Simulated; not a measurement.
# Ti: LDA, GGA and meta-GGA on one cell, part 2 of 2

Aim: hold the geometry of Ti and change the functional (LDA, PBEsol, r²SCAN), with LAPW and PAW, to see how pressure and electronic structure move. Some runs scale the volume too.

Several functionals; a database cell (COD). Earlier steps stand in the parts before.

## 7. PBEsol, PAW

The input, input.yaml:

```yaml
crystal:
  lattice:
    - [-1.641, 1.641, 1.641]
    - [1.641, -1.641, 1.641]
    - [1.641, 1.641, -1.641]
  atoms:
    - { symbol: Ti, position: [0.0, 0.0, 0.0] }
kpoints:
  mp_grid: { grid: [17, 17, 17] }
  band_path:
    path:
      - [0.0, 0.0, 0.0]
      - [0.5, -0.5, 0.5]
      - [0.0, 0.0, 0.5]
      - [0.0, 0.0, 0.0]
      - [0.25, 0.25, 0.25]
      - [0.5, -0.5, 0.5]
      - [0.25, 0.25, 0.25]
      - [0.0, 0.0, 0.5]
    npoints: 5
scf:
  occupations: { method: fermi_dirac, width: 0.08 }
hamiltonian:
  xc: pbesol
  pseudopotentials: { kind: paw }
output:
  forces: true
  stress: true
  eigenvalues: true
  efg: { contact_densities: true }
```

The program printed, shortened:

```text
[...]
Pseudopotentials: kind: paw
Pseudopotential: Ti, paw, valence charge 12, recommended cutoff 420 eV (normal)
Functional definition: PBEsol
[...]
Crystal: 1 atoms, lattice volume = 17.676 Å³
Basis set: ecut = 420 eV, 369 PW (Γ), exchange–correlation on 40×40×40 points (8 copies of the dense FFT grid, shifted against one another)
Bands: 10, of which v1, the nominal top of the filled ones, is band 6 counted from 1 (5 counted from 0)
Symmetry: 48 space group operations
Space group: Im-3m (ITA 229), of the structure as read, at distance tolerance 2.6e-5 Å
k-points: 165 of 4913
[...]
SCF iter   1: F=—  HF=-2473.792950 eV  |F-HF|=—  |Δ(HF+E_count)|=         —  Δρ=4.83e-3  dr2=2.39e-3  ethr=1.77e-3  ⟨swp⟩=4.4  Hψ=8781  notcnv=0
[...]
SCF iter   6: F=-2473.791965 eV  HF=-2473.791965 eV  |F-HF|=8.64e-12  |Δ(HF+E_count)|=  3.53e-10  Δρ=5.96e-7  dr2=1.74e-11  ethr=7.78e-11  ⟨swp⟩=1.1  Hψ=5055  notcnv=0
[...]
NSCF: frozen V_eff on 36 k-points
SCF converged after 6 iterations
Free energy (F): -2473.791965 eV
[...]
E sigma→0 (E₀):  -2473.766826 eV
Entropy (-TS):   -0.050277 eV (-50.277 meV/atom)
Fermi energy:    12.727034 eV
[...]
--- Forces (eV/Å), atoms counted from 1 ---
  atom   1  Ti    -0.00000000    -0.00000000    -0.00000000
[...]
--- Stress (GPa, compression-positive) ---
       -6.505330      -0.000000       0.000000
       -0.000000      -6.505330      -0.000000
        0.000000       0.000000      -6.505330
  P = ⅓ Tr σ = -6.5053 GPa (-65.053 kbar)
--- PAW observables at the nuclei: V_zz in 10²¹ V/m², potentials from the cell's mean, atoms counted from 1 ---
  atom   1  Ti V_zz =    +0.000000   η = 0.0000   by run symmetry: forbidden
            electrostatic potential = -2530.673668 V   contact ρ = 56644.210733 e/Å³
--- Band table (eV; the first three rows and the last of 165) ---
  k-point 0: bands = ["-43.5632", "-19.5479", "-19.5479", "-19.5479", "6.8283", "13.7010", "13.7010", "13.7010", "15.4405", "15.4405"]
[...]
```

It took 3.1 s on 1 thread, shared host.

In short: pressure -6.51 GPa; no gap.

## 8. r²SCAN, LAPW

Changes to input.yaml since step 7:

```diff
@@ -23,4 +23,4 @@
 hamiltonian:
-  xc: pbesol
-  pseudopotentials: { kind: paw }
+  xc: r2scan
+  pseudopotentials: { kind: all_electron, lapw: { basis_error: 0.001 } }
 output:
@@ -29,2 +29 @@
   eigenvalues: true
-  efg: { contact_densities: true }
```

The program printed, shortened:

```text
LAPW: plane waves up to 7.726 Å⁻¹, error target 1.0e-3 eV per atom; small_component_spin mean_spin; Ti in spheres of 1.421 Å, 12 of its electrons in bands, Dirac shells []
[...]
[... 2 set-up lines as earlier in the session ...]
Functional definition: r2SCAN
[...]
Crystal: 1 atoms, lattice volume = 17.676 Å³
Basis set: ecut = 227.45021143176734 eV, 141 PW (Γ), exchange–correlation at level 3
Bands: 10, of which v1, the nominal top of the filled ones, is band 6 counted from 1 (5 counted from 0)
[... 2 set-up lines as earlier in the session ...]
k-points: 165 of 4913
[...]
SCF iter   1: F=—  HF=-23238.677777 eV  |F-HF|=—  |Δ(HF+E_count)|=         —  Δρ=2.80e-2  dr2=1.07e-1  dr2_τ=6.45e-2  ethr=8.84e-4  ⟨swp⟩=2.6  Hψ=11956  notcnv=0
[...]
the basis was enlarged: its passes take 626.5 KiB over the memory plan, 1 of 1 planned eigensolver slots
[...]
SCF iter   6: F=-23238.506298 eV  HF=-23238.506298 eV  |F-HF|=3.35e-8  |Δ(HF+E_count)|=   9.26e-7  Δρ=8.02e-6  dr2=9.06e-9  dr2_τ=3.32e-8  ethr=7.31e-9  ⟨swp⟩=2.0  Hψ=4889  notcnv=0
[...]
NSCF: frozen V_eff on 36 k-points
SCF converged after 6 iterations
Free energy (F): -23238.506298 eV
[...]
E sigma→0 (E₀):  -23238.482009 eV
Entropy (-TS):   -0.048577 eV (-48.577 meV/atom)
Fermi energy:    13.269451 eV
[...]
--- Forces (eV/Å), atoms counted from 1 ---
  atom   1  Ti     0.00000000    -0.00000000     0.00000000
[...]
--- Stress (GPa, compression-positive) ---
       -2.646135       0.000000       0.000000
        0.000000      -2.646135       0.000000
        0.000000       0.000000      -2.646135
  P = ⅓ Tr σ = -2.6461 GPa (-26.461 kbar)
--- Band table (eV; the first three rows and the last of 165) ---
  k-point 0: bands = ["-45.7154", "-20.5236", "-20.5236", "-20.5236", "6.9378", "14.3882", "14.3882", "14.3882", "16.1292", "16.1292"]
[...]
```

Run time: 8.9 s. Hardware: 1 thread, shared host.

This run gives: pressure -2.65 GPa; no gap.

## 9. r²SCAN, PAW

Changes to input.yaml since step 8:

```diff
@@ -24,3 +24,3 @@
   xc: r2scan
-  pseudopotentials: { kind: all_electron, lapw: { basis_error: 0.001 } }
+  pseudopotentials: { kind: paw }
 output:
@@ -29 +29,2 @@
   eigenvalues: true
+  efg: { contact_densities: true }
```

The program printed, shortened:

```text
[...]
[... 1 set-up line as earlier in the session ...]
Pseudopotential: Ti, paw, valence charge 12, recommended cutoff 500 eV (meta_gga)
[... 1 set-up line as earlier in the session ...]
[...]
Crystal: 1 atoms, lattice volume = 17.676 Å³
Basis set: ecut = 500 eV, 429 PW (Γ), exchange–correlation on 96×96×96 points (64 copies of the dense FFT grid, shifted against one another)
Bands: 10, of which v1, the nominal top of the filled ones, is band 6 counted from 1 (5 counted from 0)
[... 2 set-up lines as earlier in the session ...]
k-points: 165 of 4913
[...]
SCF iter   1: F=—  HF=-2504.234508 eV  |F-HF|=—  |Δ(HF+E_count)|=         —  Δρ=1.46e-2  dr2=3.31e-2  dr2_τ=6.25e-3  ethr=1.77e-3  ⟨swp⟩=4.6  Hψ=9092  notcnv=0
[...]
SCF iter   6: F=-2504.253091 eV  HF=-2504.253091 eV  |F-HF|=1.90e-9  |Δ(HF+E_count)|=   6.64e-7  Δρ=4.52e-6  dr2=1.76e-9  dr2_τ=1.57e-10  ethr=8.33e-10  ⟨swp⟩=5.1  Hψ=7298  notcnv=0
[...]
NSCF: frozen V_eff on 36 k-points
SCF converged after 6 iterations
Free energy (F): -2504.253091 eV
[...]
E sigma→0 (E₀):  -2504.228823 eV
Entropy (-TS):   -0.048537 eV (-48.537 meV/atom)
Fermi energy:    12.861169 eV
[...]
--- Forces (eV/Å), atoms counted from 1 ---
  atom   1  Ti    -0.00000000    -0.00000000    -0.00000000
[...]
--- Stress (GPa, compression-positive) ---
       -2.679117       0.000000       0.000000
       -0.000000      -2.679117      -0.000000
        0.000000      -0.000000      -2.679117
  P = ⅓ Tr σ = -2.6791 GPa (-26.791 kbar)
--- PAW observables at the nuclei: V_zz in 10²¹ V/m², potentials from the cell's mean, atoms counted from 1 ---
  atom   1  Ti V_zz =    +0.000000   η = 0.0000   by run symmetry: forbidden
            electrostatic potential = -2530.137782 V   contact ρ = 56727.357944 e/Å³
--- Band table (eV; the first three rows and the last of 165) ---
  k-point 0: bands = ["-46.1117", "-20.9232", "-20.9232", "-20.9232", "6.5299", "13.9794", "13.9794", "13.9794", "15.7215", "15.7215"]
[...]
```

Run time: 7.1 s. Hardware: 1 thread, shared host.

This run gives: pressure -2.68 GPa; no gap.

## 10. r²SCAN, LAPW, volume × 1.04

The input, input.yaml:

```yaml
crystal:
  lattice:
    - [-1.6625945817, 1.6625945817, 1.6625945817]
    - [1.6625945817, -1.6625945817, 1.6625945817]
    - [1.6625945817, 1.6625945817, -1.6625945817]
  atoms:
    - { symbol: Ti, position: [0.0, 0.0, 0.0] }
kpoints:
  mp_grid: { grid: [17, 17, 17] }
scf:
  occupations: { method: fermi_dirac, width: 0.08 }
hamiltonian:
  xc: r2scan
  pseudopotentials: { kind: all_electron, lapw: { basis_error: 0.001 } }
output:
  forces: true
  stress: true
  eigenvalues: true
```

The program printed, shortened:

```text
LAPW: plane waves up to 7.621 Å⁻¹, error target 1.0e-3 eV per atom; small_component_spin mean_spin; Ti in spheres of 1.440 Å, 12 of its electrons in bands, Dirac shells []
[...]
[... 3 set-up lines as earlier in the session ...]
[...]
Crystal: 1 atoms, lattice volume = 18.383 Å³
Basis set: ecut = 221.26968173195655 eV, 141 PW (Γ), exchange–correlation at level 3
Bands: 10, of which v1, the nominal top of the filled ones, is band 6 counted from 1 (5 counted from 0)
[... 2 set-up lines as earlier in the session ...]
k-points: 165 of 4913
[...]
SCF iter   1: F=—  HF=-23238.675315 eV  |F-HF|=—  |Δ(HF+E_count)|=         —  Δρ=2.80e-2  dr2=1.14e-1  dr2_τ=7.23e-2  ethr=9.40e-4  ⟨swp⟩=2.6  Hψ=11932  notcnv=0
[...]
the basis was enlarged: its passes take 623.0 KiB over the memory plan, 1 of 1 planned eigensolver slots
[...]
SCF iter   7: F=-23238.486148 eV  HF=-23238.486148 eV  |F-HF|=7.71e-10  |Δ(HF+E_count)|=   2.73e-8  Δρ=1.28e-6  dr2=2.43e-10  dr2_τ=2.15e-10  ethr=1.55e-10  ⟨swp⟩=2.1  Hψ=4909  notcnv=0
[...]
SCF converged after 7 iterations
Free energy (F): -23238.486148 eV
[...]
E sigma→0 (E₀):  -23238.460564 eV
Entropy (-TS):   -0.051167 eV (-51.167 meV/atom)
Fermi energy:    12.660497 eV
[...]
--- Forces (eV/Å), atoms counted from 1 ---
  atom   1  Ti     0.00000000    -0.00000000    -0.00000000
[...]
--- Stress (GPa, compression-positive) ---
       -6.367594       0.000000      -0.000000
        0.000000      -6.367594       0.000000
       -0.000000       0.000000      -6.367594
  P = ⅓ Tr σ = -6.3676 GPa (-63.676 kbar)
--- Band table (eV; the first three rows and the last of 165) ---
  k-point 0: bands = ["-46.4168", "-21.2631", "-21.2631", "-21.2631", "6.4143", "13.7366", "13.7366", "13.7366", "15.3946", "15.3946"]
[...]
```

Run time: 8.7 s. Hardware: 1 thread, shared host.

Result: pressure -6.37 GPa; no gap.

## 11. r²SCAN, PAW, volume × 1.04

Changes to input.yaml since step 10:

```diff
@@ -13,3 +13,3 @@
   xc: r2scan
-  pseudopotentials: { kind: all_electron, lapw: { basis_error: 0.001 } }
+  pseudopotentials: { kind: paw }
 output:
@@ -18 +18,2 @@
   eigenvalues: true
+  efg: { contact_densities: true }
```

The program printed, shortened:

```text
[...]
[... 3 set-up lines as earlier in the session ...]
[...]
Crystal: 1 atoms, lattice volume = 18.383 Å³
Basis set: ecut = 500 eV, 459 PW (Γ), exchange–correlation on 96×96×96 points (64 copies of the dense FFT grid, shifted against one another)
Bands: 10, of which v1, the nominal top of the filled ones, is band 6 counted from 1 (5 counted from 0)
[... 2 set-up lines as earlier in the session ...]
k-points: 165 of 4913
[...]
SCF iter   1: F=—  HF=-2504.218741 eV  |F-HF|=—  |Δ(HF+E_count)|=         —  Δρ=1.49e-2  dr2=3.73e-2  dr2_τ=5.53e-3  ethr=1.77e-3  ⟨swp⟩=4.5  Hψ=9146  notcnv=0
[...]
SCF iter   6: F=-2504.232829 eV  HF=-2504.232829 eV  |F-HF|=3.02e-9  |Δ(HF+E_count)|=   7.57e-7  Δρ=5.43e-6  dr2=2.97e-9  dr2_τ=2.17e-10  ethr=8.33e-10  ⟨swp⟩=5.1  Hψ=7301  notcnv=0
[...]
SCF converged after 6 iterations
Free energy (F): -2504.232829 eV
[...]
E sigma→0 (E₀):  -2504.207265 eV
Entropy (-TS):   -0.051128 eV (-51.128 meV/atom)
Fermi energy:    12.268792 eV
[...]
--- Forces (eV/Å), atoms counted from 1 ---
  atom   1  Ti    -0.00000000     0.00000000    -0.00000000
[...]
--- Stress (GPa, compression-positive) ---
       -6.395522       0.000000       0.000000
        0.000000      -6.395522      -0.000000
       -0.000000       0.000000      -6.395522
  P = ⅓ Tr σ = -6.3955 GPa (-63.955 kbar)
--- PAW observables at the nuclei: V_zz in 10²¹ V/m², potentials from the cell's mean, atoms counted from 1 ---
  atom   1  Ti V_zz =    +0.000000   η = 0.0000   by run symmetry: forbidden
            electrostatic potential = -2529.382305 V   contact ρ = 56726.789674 e/Å³
--- Band table (eV; the first three rows and the last of 165) ---
  k-point 0: bands = ["-46.7963", "-21.6459", "-21.6459", "-21.6459", "6.0229", "13.3444", "13.3444", "13.3444", "15.0037", "15.0037"]
[...]
```

Run time: 5.7 s. Hardware: 1 thread, shared host.

Result: pressure -6.40 GPa; no gap.

## 12. Functionals side by side

| run | pressure (GPa) | SCF cycles, all passes |
| --- | --- | --- |
| LDA, LAPW | -10.64 | 6 |
| LDA, PAW | -10.64 | 6 |
| LDA, LAPW, volume × 0.96 | -7.04 | 6 |
| LDA, PAW, volume × 0.96 | -7.04 | 6 |
| PBEsol, LAPW | -6.51 | 6 |
| PBEsol, PAW | -6.51 | 6 |
| r²SCAN, LAPW | -2.65 | 6 |
| r²SCAN, PAW | -2.68 | 6 |
| r²SCAN, LAPW, volume × 1.04 | -6.37 | 7 |
| r²SCAN, PAW, volume × 1.04 | -6.40 | 6 |

## 13. Summary of results

What follows sums up all 2 parts.

| quantity | value |
| --- | --- |
| pressure, LDA (LAPW) | -10.64 GPa |
| pressure, PBEsol (LAPW) | -6.51 GPa |
| pressure, r²SCAN (LAPW) | -2.65 GPa |
| pressure, LDA, LAPW, volume × 0.96 | -7.04 GPa |
| pressure, r²SCAN, LAPW, volume × 1.04 | -6.37 GPa |

In words: At the same cell the pressure rises in the order LDA (-10.6 GPa) < PBEsol (-6.5 GPa) < r²SCAN (-2.6 GPa) (LAPW): the lower it is, the smaller the cell that the functional wants. Over the pairs set side by side here (LDA, LDA, PBEsol, r²SCAN, r²SCAN), PAW stays within 0.03 GPa of LAPW.
